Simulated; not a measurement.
A plane-wave DFT run (scalar-relativistic PAW potentials unless the input names others): input and command.

```yaml
crystal:
  lattice:
    - [3.1866339917, 0.0, 0.0]
    - [0.0, 3.1866339917, 0.0]
    - [0.0, 0.0, 3.1866339917]
  atoms:
    - { symbol: Ti, position: [0.5, 0.5, 0.5] }
    - { symbol: Pd, position: [0.0, 0.0, 0.0] }
basis:
  ecutwfc: "500 eV"
kpoints:
  mp_grid: { grid: [11, 11, 11] }
hamiltonian:
  xc: r2scan
scf:
  occupations: { method: gaussian, width: 0.1 }
output:
  forces: true
  eigenvalues: true
  stress: true
```

```bash
dft run input.yaml --threads 1 --pin off --max-ram 2560MiB --backend cpu --events-out ev --progress --plain --runs-dir out
```

Abridged log:
```
Pseudopotentials: kind: paw
Pseudopotential: Ti, paw, valence charge 12, recommended cutoff 500 eV (meta_gga)
Pseudopotential: Pd, paw, valence charge 18, recommended cutoff 500 eV (meta_gga)
Functional definition: r2SCAN
Crystal: 2 atoms, lattice volume = 32.359 Å³
Basis set: ecut = 500 eV, 799 PW (Γ), exchange–correlation on 96×96×96 points (64 copies of the dense FFT grid, shifted against one another)
Bands: 19, of which v1, the nominal top of the filled ones, is band 15 counted from 1 (14 counted from 0)
Symmetry: 48 space group operations
Space group: Pm-3m (ITA 221), of the structure as read, at distance tolerance 3.2e-5 Å
k-points: 56 of 1331
Initial density: superposition of atomic densities (neutral atoms: chi_scale 0, normalization atom), corrected by the library's trained network
Initial wavefunctions: pseudopotential atomic-orbital guess
Functional: x = r2scan, c = r2scan; τ floored in thin density (d = 2e-4 eV/Å³)
SCF iter   1: F=—  HF=-9491.043288 eV  |F-HF|=—  |Δ(HF+E_count)|=         —  Δρ=2.83e-2  dr2=4.11e-1  dr2_τ=3.23e-2  ethr=1.77e-3  ⟨swp⟩=4.9  Hψ=4291  notcnv=0
SCF iter   2: F=—  HF=-9491.031061 eV  |F-HF|=—  |Δ(HF+E_count)|=   1.22e-2  Δρ=1.47e-2  dr2=6.08e-2  dr2_τ=1.78e-2  ethr=1.37e-3  ⟨swp⟩=2.0  Hψ=1723  notcnv=0  defer=1
SCF iter   3: F=—  HF=-9491.027623 eV  |F-HF|=—  |Δ(HF+E_count)|=   3.44e-3  Δρ=3.54e-3  dr2=2.22e-3  dr2_τ=2.48e-4  ethr=2.03e-4  ⟨swp⟩=2.4  Hψ=1766  notcnv=0  defer=1
SCF iter   4: F=—  HF=-9491.028152 eV  |F-HF|=—  |Δ(HF+E_count)|=   5.29e-4  Δρ=2.61e-3  dr2=2.09e-3  dr2_τ=1.92e-4  ethr=7.40e-6  ⟨swp⟩=2.0  Hψ=1475  notcnv=0  defer=1
SCF iter   5: F=—  HF=-9491.028098 eV  |F-HF|=—  |Δ(HF+E_count)|=   5.42e-5  Δρ=3.95e-4  dr2=2.65e-5  dr2_τ=3.61e-6  ethr=6.95e-6  ⟨swp⟩=2.4  Hψ=1744  notcnv=0  defer=1
SCF iter   6: F=—  HF=-9491.028111 eV  |F-HF|=—  |Δ(HF+E_count)|=   1.34e-5  Δρ=6.66e-5  dr2=2.52e-6  dr2_τ=1.13e-7  ethr=8.83e-8  ⟨swp⟩=2.2  Hψ=1557  notcnv=0  defer=1
SCF iter   7: F=-9491.028111 eV  HF=-9491.028111 eV  |F-HF|=6.99e-9  |Δ(HF+E_count)|=   2.02e-7  Δρ=8.14e-6  dr2=1.21e-8  dr2_τ=2.86e-9  ethr=3.33e-10  ⟨swp⟩=3.1  Hψ=3985  notcnv=0
SCF 1 converged in 7 iterations: F = -9491.028111 eV  dr2 = 1.21e-8
SCF converged after 7 iterations
Free energy (F): -9491.028111 eV
Harris-Foulkes:  -9491.028111 eV  (|F-HF|=6.99e-9)
Internal energy: -9491.006758 eV  (E = F + TS)
E sigma→0 (E₀):  -9491.017435 eV
Entropy (-TS):   -0.021353 eV (-10.676 meV/atom)
Fermi energy:    16.797432 eV
--- Forces (eV/Å), atoms counted from 1 ---
  atom   1  Ti     0.00000000     0.00000000     0.00000000
  atom   2  Pd     0.00000000     0.00000000     0.00000000
--- Stress (GPa, compression-positive) ---
       -4.567892       0.000000       0.000000
        0.000000      -4.567892       0.000000
        0.000000       0.000000      -4.567892
  P = ⅓ Tr σ = -4.5679 GPa (-45.679 kbar)
```

Apart from outputs and empty bands, the input differs from a reference run on usual settings in basis.ecutwfc: 500 → "500 eV"; kpoints.mp_grid.grid: [14, 14, 14] → [11, 11, 11]. The reference, at the same geometry (not necessarily relaxed), gave pressure -4.57 GPa, largest force 0.000 eV/Å, no gap on the mesh. This run converged in 7 SCF iterations (reference: 7) with an energy at zero smearing 3.32 meV/atom above the reference's, pressure -4.57 GPa, largest force 0.000 eV/Å, no gap on the mesh. Its k mesh is looser than usual, and the result moved.

The run took 4 s on 1 thread of Arm Neoverse V2, with other jobs on the host, peak memory 0.38 GiB.